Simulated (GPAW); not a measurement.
Crystal: WS2 (Tungstenite).

```
W S
1.0
     3.18000    0.00000    0.00000
    -1.59000    2.75396    0.00000
     0.00000    0.00000   12.50000
W S
2 4
Direct
  0.66667 0.33333 0.75000
  0.33333 0.66667 0.25000
  0.66667 0.33333 0.37500
  0.33333 0.66667 0.87500
  0.66667 0.33333 0.12500
  0.33333 0.66667 0.62500
```

| Property | Result |
| --- | --- |
| Program | GPAW 26.7.0 |
| Task | relaxation of cell and atoms |
| Functional | BP86 |
| Dispersion | D4 |
| Potentials or basis | PAW data sets generated in the run's folder for this functional |
| Cutoff | 600 eV |
| Basis | pw |
| k mesh | 6 × 6 × 2 |
| Occupations | fermi-dirac, width 0.05 eV |
| Spin | no spin polarisation |

At the start: pressure -3.4 GPa; volume 18.24 Å³/atom.

Problem. How do energy, volume and symmetry change on relaxing?

Solution. Over 32 steps the energy falls by 24.9 meV/atom and the volume is 16.73 Å³/atom (-8.3 %); space group P6_3/mmc (No. 194, to 0.05 Å).

Step by step:
```tsv
step	energy change (eV)	largest force (eV/Å)	pressure (GPa)	volume (Å³)
1	0.0000	0.1817	-3.39	109.47
2	-0.0056	0.1766	-3.29	109.26
3	-0.0161	0.1673	-3.08	108.84
4	-0.0302	0.1540	-2.76	108.24
5	-0.0459	0.1381	-2.36	107.48
6	-0.0616	0.1205	-1.87	106.58
7	-0.0757	0.1019	-1.33	105.59
8	-0.0880	0.0821	-0.79	104.56
9	-0.0994	0.0594	-0.23	103.44
10	-0.1104	0.0338	0.27	102.31
11	-0.1219	0.0076	0.64	101.25
12	-0.1341	0.0152	0.83	100.33
13	-0.1440	0.0299	0.80	99.63
14	-0.1457	0.0340	0.56	99.21
15	-0.1459	0.0333	0.54	99.23
16	-0.1461	0.0316	0.51	99.27
17	-0.1465	0.0294	0.46	99.34
18	-0.1469	0.0265	0.40	99.42
19	-0.1473	0.0230	0.33	99.52
20	-0.1477	0.0191	0.26	99.63
21	-0.1482	0.0149	0.18	99.75
22	-0.1485	0.0102	0.09	99.89
23	-0.1489	0.0052	0.01	100.04
24	-0.1492	0.0005	-0.06	100.18
25	-0.1494	0.0034	-0.11	100.32
26	-0.1495	0.0060	-0.13	100.42
27	-0.1495	0.0061	-0.13	100.42
28	-0.1495	0.0055	-0.12	100.41
29	-0.1495	0.0054	-0.11	100.40
30	-0.1495	0.0049	-0.10	100.39
31	-0.1495	0.0044	-0.09	100.37
32	-0.1495	0.0037	-0.07	100.36
```

Final structure:
```
W S
1.0
     3.14087    0.00000    0.00000
    -1.57043    2.72007    0.00000
     0.00000    0.00000   11.74664
W S
2 4
Direct
  0.66667 0.33333 0.75000
  0.33333 0.66667 0.25000
  0.66667 0.33333 0.38400
  0.33333 0.66667 0.88400
  0.66667 0.33333 0.11600
  0.33333 0.66667 0.61600
```

Caveat: the k mesh is coarse; the real-space grid changes only in steps as the cell moves.

Run time: the BP86+D4 cell relaxation behind this (6 atoms in its input) needed 18 min of wall time on one thread of AMD EPYC 9R45 (Zen 5). The host was shared with other jobs.
